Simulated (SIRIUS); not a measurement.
**InTe under changes of volume**

One of the cells (29.218 Å³/atom); the others are scaled copies at fixed shape and fractional positions:

```
Te In
1.0
     0.00000    3.08000    3.08000
     3.08000    0.00000    3.08000
     3.08000    3.08000    0.00000
Te In
1 1
Direct
  0.50000 0.50000 0.50000
  0.00000 0.00000 0.00000
```

```yaml
Program: SIRIUS 7.10.0
Functional: PBEsol
Potentials_or_basis: PseudoDojo 0.4.1 PBEsol standard (scalar relativistic)
Cutoff: 1102 eV
Density_cutoff: 4408 eV
k_mesh: 8 × 8 × 8
Occupations: fermi-dirac, width 0.05 eV
Spin: no spin polarisation
```

```csv
volume (Å³/atom),energy over the lowest point (meV/atom),pressure (GPa)
27.465,?,?
28.049,9.27,2.4
28.634,2.62,1.2
29.218,0.00,0.2
29.802,0.93,-0.7
30.387,5.02,-1.5
30.971,11.95,-2.3
```

What does the run at 27.465 Å³/atom give?

Energy over the lowest point 20.50 meV/atom; pressure 3.8 GPa.

Worked out: A Birch-Murnaghan fit of order 3 (a polynomial in V^(-2/3)) to the other rows has its minimum at 29.35 Å³/atom with B0 = V·E''(V) = 48 GPa and B' = 4.8. It gives 20.40 meV/atom at 27.465 Å³/atom, against the run's 20.50, and -dE/dV = 3.7 GPa, against 3.8.

Energies are extrapolated to zero smearing.

Run times: 7 timed runs behind this (PBEsol single point; inputs of 2 atoms) took 63 to 70 s of wall time each (median 64 s), on one thread of Arm Neoverse V2. The hosts were shared with other jobs, which can slow a run.
